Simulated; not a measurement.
# CsI: energy along a strain

CsI, Pm-3m, a = 4.567 Å (as given, not relaxed at this level: 0.4 GPa). The program: r2SCAN, PAW, 500 eV, Γ-centred 6×6×6 mesh on 2 atoms, Gaussian smearing 0.05 eV; no spin polarisation. Cell vectors (Å): 4.567 0.000 0.000; 0.000 4.567 0.000; 0.000 0.000 4.567. The cell is strained by x per cent times the pattern (0 0 0 0 0 1) in the order xx yy zz yz xz xy (engineering shears), with fractional coordinates held. y is the free energy over the start, V0 = 47.619 Å³/atom. Symmetry makes y even in x. Points with a strain past 8.5 % were computed too (2) and aren't used here.

```
x (%) y (meV/atom)
-5.00          3.01
 0.00          0.00
 1.25          0.19
 2.50             ?
 3.75          1.69
 6.25          4.72
 7.50          6.82
```

Task: Fit y = c2 x² + c4 x⁴ to the other rows, get the stiffness along the pattern, and predict the missing energy.

Result: Least squares on the rows shown. y = 0.1198 x² + 2.561×10⁻⁵ x⁴. The clamped-ion stiffness p·C·p = 2 × 1.198 eV × 160.2 / 47.619 Å³ = 8.1 GPa, which is C66 in these axes (C44 of the cubic crystal) (second derivative at the start, which stands under stress). At x = 2.50 the fit asked for gives 0.75 meV/atom. The run gave 0.75 meV/atom, the same to the digits shown.

Time and hardware: 9 of the runs behind this (r2SCAN single point; inputs of 2 atoms) took 8.3 to 13 s of wall time each (median 11 s), on one thread of Arm Neoverse V1 or Arm Neoverse V2. Launch command: `dft run input.yaml --threads 1 --pin off --max-ram 2560MiB --backend cpu --events-out ev --progress --plain --runs-dir out`. The hosts were shared, and the program was a development build.
